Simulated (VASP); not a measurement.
Input of a VASP 6.6.1 run:

File INCAR:

```
SYSTEM = PbAu2
PREC     = Accurate       ! precision mode
ENCUT    = 520            ! plane-wave cutoff, eV
EDIFF    = 1E-7           ! SCF threshold, eV
ISMEAR   = -1             ! smearing method
SIGMA    = 0.05           ! smearing width, eV
LREAL    = .FALSE.        ! projectors in reciprocal space
LASPH    = .TRUE.         ! aspherical terms in the spheres
NELM     = 80             ! most SCF steps
ALGO     = Normal         ! electronic algorithm
ISIF     = 2              ! what is computed and relaxed
LWAVE    = .FALSE.        ! write WAVECAR
LCHARG   = .FALSE.        ! write CHGCAR
LMAXMIX  = 4              ! l up to which the mixer works
GGA      = AM             ! functional
```

The input KPOINTS:

```
regular mesh
0
G
  6 6 6
  0 0 0
```

POSCAR

```
PbAu2
1.0
    0.0000000000      3.9635000000      3.9635000000
    3.9635000000      0.0000000000      3.9635000000
    3.9635000000      3.9635000000      0.0000000000
Pb Au
2 4
Direct
    0.7500000000      0.7500000000      0.7500000000
    0.5000000000      0.5000000000      0.5000000000
    0.1250000000      0.6250000000      0.1250000000
    0.1250000000      0.1250000000      0.6250000000
    0.6250000000      0.1250000000      0.1250000000
    0.1250000000      0.1250000000      0.1250000000
```

KPOINTS_OPT

```
path GXWKGLUWLK,UX
10
line-mode
reciprocal
 0.0000000000  0.0000000000  0.0000000000  G
 0.5000000000  0.0000000000  0.5000000000  X

 0.5000000000  0.0000000000  0.5000000000  X
 0.5000000000  0.2500000000  0.7500000000  W

 0.5000000000  0.2500000000  0.7500000000  W
 0.3750000000  0.3750000000  0.7500000000  K

 0.3750000000  0.3750000000  0.7500000000  K
 0.0000000000  0.0000000000  0.0000000000  G

 0.0000000000  0.0000000000  0.0000000000  G
 0.5000000000  0.5000000000  0.5000000000  L

 0.5000000000  0.5000000000  0.5000000000  L
 0.6250000000  0.2500000000  0.6250000000  U

 0.6250000000  0.2500000000  0.6250000000  U
 0.5000000000  0.2500000000  0.7500000000  W

 0.5000000000  0.2500000000  0.7500000000  W
 0.5000000000  0.5000000000  0.5000000000  L

 0.5000000000  0.5000000000  0.5000000000  L
 0.3750000000  0.3750000000  0.7500000000  K

 0.6250000000  0.2500000000  0.6250000000  U
 0.5000000000  0.0000000000  0.5000000000  X
```

Potentials or basis: VASP PAW PBE potentials, release 64 (Pb_d, Au).

Launch:

```bash
$ cat potpaw_PBE.64/Pb_d/POTCAR potpaw_PBE.64/Au/POTCAR > POTCAR
$ mpirun -np 1 vasp_std > vasp.out
```

Problem. What does it give for the band gap along the path?

Solution. None (metal or under the smearing width).

Problem. What does it give for the pressure?

Solution. 0.7 GPa.

Levels at the corners of the path, in eV from the Fermi level:
```
point  band 32  band 33  band 34  band 35  band 36  band 37  band 38  band 39  band 40  band 41
    Γ    -1.40    -1.40    -0.95    -0.95    -0.95     0.41     1.43     1.43     1.43     2.90
    X    -3.01    -2.91    -2.91    -0.82    -0.82     2.87     2.87     4.20     4.20     5.08
    X    -3.01    -2.91    -2.91    -0.82    -0.82     2.87     2.87     4.20     4.20     5.08
    W    -2.73    -2.50    -2.50    -0.15    -0.15     0.70     0.70     4.56     4.56     4.90
    W    -2.73    -2.50    -2.50    -0.15    -0.15     0.70     0.70     4.56     4.56     4.90
    K    -2.86    -2.67    -2.58    -0.78    -0.18     1.46     1.74     3.42     3.69     4.58
    K    -2.86    -2.67    -2.58    -0.78    -0.18     1.46     1.74     3.42     3.69     4.58
    Γ    -1.40    -1.40    -0.95    -0.95    -0.95     0.41     1.43     1.43     1.43     2.90
    Γ    -1.40    -1.40    -0.95    -0.95    -0.95     0.41     1.43     1.43     1.43     2.90
    L    -2.90    -2.00    -1.40    -0.95    -0.95     1.41     1.41     1.77     3.89     4.68
    L    -2.90    -2.00    -1.40    -0.95    -0.95     1.41     1.41     1.77     3.89     4.68
    U    -2.86    -2.67    -2.58    -0.78    -0.18     1.46     1.74     3.42     3.69     4.58
    U    -2.86    -2.67    -2.58    -0.78    -0.18     1.46     1.74     3.42     3.69     4.58
    W    -2.73    -2.50    -2.50    -0.15    -0.15     0.70     0.70     4.56     4.56     4.90
    W    -2.73    -2.50    -2.50    -0.15    -0.15     0.70     0.70     4.56     4.56     4.90
    L    -2.90    -2.00    -1.40    -0.95    -0.95     1.41     1.41     1.77     3.89     4.68
    L    -2.90    -2.00    -1.40    -0.95    -0.95     1.41     1.41     1.77     3.89     4.68
    K    -2.86    -2.67    -2.58    -0.78    -0.18     1.46     1.74     3.42     3.69     4.58
    U    -2.86    -2.67    -2.58    -0.78    -0.18     1.46     1.74     3.42     3.69     4.58
    X    -3.01    -2.91    -2.91    -0.82    -0.82     2.87     2.87     4.20     4.20     5.08
```

Caveat: the PAW data sets were made with another functional, which shifts forces and pressure a little; spin-orbit coupling is left out, which moves the levels of the heavy elements.

The AM05 band structure behind this (6 atoms in its input) took 12 min of wall time on one MPI rank of Intel Xeon Platinum 8175M (Skylake/Cascade Lake). The host was shared with other jobs, which can slow a run.
